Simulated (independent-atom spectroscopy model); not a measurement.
## Sr₂IN: X-ray fluorescence

Material: Sr₂IN, density 4.892 g/cm³ (from a cell in the Crystallography Open Database). Simulated primary fluorescence of a thick homogeneous sample (Sherman equation, xraylib cascade cross sections); no secondary enhancement or detector response. Only a fixed set of main lines is modelled (Kα, Kβ; from Sc Lℓ, Lη, Lα, Lβ1-4,6,15, Lγ1-3; from Gd Mα and Mβ, which are rough), and Siegbahn partners within 80 eV are merged at their weighted mean. Lines under 1 keV or 0.3 % are left out.

Input settings:

```yaml
task: "xrf"
elements: ["Sr", "I", "N"]
counts: [2, 1, 1]
density: 4.892   # g/cm^3
photon_energy: 30.0   # keV
incidence_angle: 30   # deg
take_off_angle: 60   # deg
```

Conditions: 30 keV photons, incidence 30°, take-off 60° from the surface.

```
energy (keV)  assignment  relative intensity  depth (μm)
      14.142    Sr Kα1,2               100.0          27
      15.832    Sr Kβ1,3                18.7          32
      16.085      Sr Kβ2                 2.5          32
```

The depth is the 1/e sampling depth of each line in this geometry.

No peak is listed for I, N: its lines are not excited, lie outside the range or fall under the cut.
